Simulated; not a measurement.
**Computed properties of YCo3B2**

```
Y Co B
1.0
     5.03300    0.00000    0.00000
    -2.51650    4.35871    0.00000
     0.00000    0.00000    3.03800
Y Co B
1 3 2
Direct
  0.00000 0.00000 0.00000
  0.50000 0.00000 0.50000
  0.50000 0.50000 0.50000
  0.00000 0.50000 0.50000
  0.33333 0.66667 0.00000
  0.66667 0.33333 0.00000
```

Atom numbers follow the list: Y1, Co2, Co3, Co4, B5, B6.

The geometry is COD entry 1510629, unchecked; take it as a test cell.

Levels of theory: DFT, PBE, all-electron LAPW, scalar-relativistic; DFT, PBE, PAW with the program's default frozen-core files, scalar-relativistic.

For LAPW: a Γ-centred 7×7×10 k mesh, Fermi–Dirac smearing of 0.05 eV, basis error target 0.5 meV/atom, spin-polarised from start moments Co2 2, Co3 2, Co4 2 μB (the moments died away, and the run ended non-magnetic). PAW takes a cutoff of 420 eV at this cell. The runs share mesh, smearing and spin set-up. Values come from LAPW unless marked.

```yaml
Löwdin_charges_with_0.37_e_of_the_cell_spilling_out_of_the_atomic_basis_so_their_sizes_and_signs_hang_on_that_basis: Y1 0.20, Co2 0.64, B5 -0.87 e
Pressure_at_this_cell: -4.00 GPa
Band_gap: "none: bands cross the Fermi level, a metal"
Density_of_states_at_the_Fermi_level_0.2_eV_bin: 3.50 states/eV per cell
Volume_per_atom: 11.11 Å³
```

(1) Predict this quantity. Stress xx, yy, zz (compression positive).

(2) Give the computed value. Bader charges (from the PAW run).

## Answers

(1) -3.83, -3.83, -4.33 GPa.

(2) Y1 +1.57, Co2 -0.21, B5 -0.47 e.

Run times: of two timed runs behind this (inputs of 6 atoms), the shorter took 29 s of wall time and the longer 66 s, on 2 threads (processor not recorded). The program was a development build.
